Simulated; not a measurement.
## Band structure of NiS

```xyz
4
Lattice="3.4250 0.0000 0.0000 -1.7125 2.9661 0.0000 0.0000 0.0000 5.3400" Properties=species:S:1:pos:R:3 pbc="T T T"
Ni    0.0000    0.0000    0.0000
Ni    0.0000    0.0000    2.6700
S     0.0000    1.9774    1.3350
S     1.7125    0.9887    4.0050
```

Atom numbers follow the list: Ni1, Ni2, S3, S4.

The cell is COD entry 1538654, as deposited and not checked against the literature; nothing was relaxed. It differs from other determinations.

All numbers below come from DFT, PBE, all-electron LAPW, scalar-relativistic.

Numerical set-up: a Γ-centred 14×14×8 k mesh, Fermi–Dirac smearing of 0.03 eV, basis error target 0.5 meV/atom, spin-polarised from start moments Ni1 1.5, Ni2 1.5 μB (the moments died away, and the run ended non-magnetic).

Points in fractions of the reciprocal vectors of this cell: Γ (0, 0, 0), M (0.5, 0, 0), K (0.333, 0.333, 0), A (0, 0, 0.5), L (0.5, 0, 0.5), H (0.333, 0.333, 0.5). The path joins them by straight lines in the order Γ–M–K–Γ–A–L–H–A–L; legs that retrace an earlier one aren't tabulated. Energies are in eV from the Fermi level.

Problem. Is there a gap?

Solution. none: bands cross the Fermi level, a metal.

Problem. List the levels between -14 and 7 eV at the symmetry points.

Solution. 
Γ: -13.49, -7.73, -4.71 (×2), -3.11, -2.41 (×2), -2.26 (×2), -1.56 (×2), -1.44 (×2), -0.95, -0.43, 1.54 (×2), 3.69, 4.33, 6.75 (×2)
M: -13.75, -13.43, -7.57, -5.64, -4.94, -4.88, -4.67, -3.74, -3.17, -1.78, -1.76, -1.68, -1.64, -1.39, -1.21, -0.70, 0.63, 1.60, 4.56, 4.83, 4.88, 6.10
K: -13.40 (×2), -7.27, -5.92 (×2), -4.72 (×2), -4.48, -2.24, -1.75 (×2), -1.60 (×2), -1.34, -0.65 (×2), -0.16 (×2), 2.80
A: -4.99 (×2), -3.95 (×4), -2.02 (×4), -1.53 (×2), 0.58 (×4), 5.32 (×2)
L: -13.56 (×2), -7.34 (×2), -4.30 (×2), -4.22 (×2), -2.27 (×2), -1.58 (×2), -1.46 (×2), -0.31 (×2), 0.41 (×2), 3.51 (×2), 6.49 (×2)
H: -13.38 (×2), -6.44 (×2), -6.15 (×2), -4.23 (×2), -1.95 (×2), -1.79 (×2), -1.33 (×2), -1.17 (×2), 1.33 (×2), 5.48 (×2), 6.04 (×2)

The run behind this (4 atoms in its input) took 4.4 min (wall time) on one thread (processor not recorded). The program was a development build.
